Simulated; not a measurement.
## Na3Cd2IrO6, a database entry at a rescaled volume

```
Ir Cd Na O
1.0
     2.86117    4.94276    0.00000
     2.86117   -4.94276    0.00000
     1.96143    0.00000   -5.40365
Ir Cd Na O
1 2 3 6
Direct
  0.00000 0.00000 0.00000
  0.66744 0.33256 0.00000
  0.33256 0.66744 0.00000
  0.50000 0.50000 0.50000
  0.83220 0.16780 0.50000
  0.16780 0.83220 0.50000
  0.63620 0.92920 0.21530
  0.07080 0.36380 0.78470
  0.36380 0.07080 0.78470
  0.92920 0.63620 0.21530
  0.77880 0.77880 0.79460
  0.22120 0.22120 0.20540
```

Level: PBE, no spin polarisation; 420 eV; 5×5×5 Γ-centred mesh; fermi-dirac occupations (width 0.1 eV); the program, fixed geometry.

- Contacts: Ir–O at 2.00 Å: least valence density 0.89 e/Å³ and ELF 0.27 there. Cd–O at 2.32 Å: least valence density 0.37 e/Å³ and ELF 0.14 there. Na–O at 2.36 Å: least valence density 0.14 e/Å³ and ELF 0.03 there. Both are smooth PAW fields, read partly inside the augmentation spheres.
- Stress: The pressure is 0.3 GPa (compression positive), so with the atoms held at these fractions the cell is close to zero pressure. The principal stresses -1.0, 0.9, 1.0 GPa differ, so its shape would change too.
- Formation energy: -1.18 eV an atom against the elements' usual phases (free molecules for gases, crystals otherwise, with no correction for O₂ or N₂), so it is bound against them; other compounds may still compete. Relaxing would lower it.
- Electronic structure: It is a metal on this mesh, though the bands barely overlap, with about 8 states/eV a cell as the mean within 0.25 eV of the Fermi level, mostly Ir d (49 %) and O p (45 %).

Origin: a database entry at a rescaled volume. Caveats: many states at the Fermi level without spin polarisation, so a magnetic state may lie lower; correlation that this level lacks may open a gap in such a compound.

The run behind this (12 atoms in its input) needed 28 s (wall time) on one thread (processor not recorded). The program was a development build.
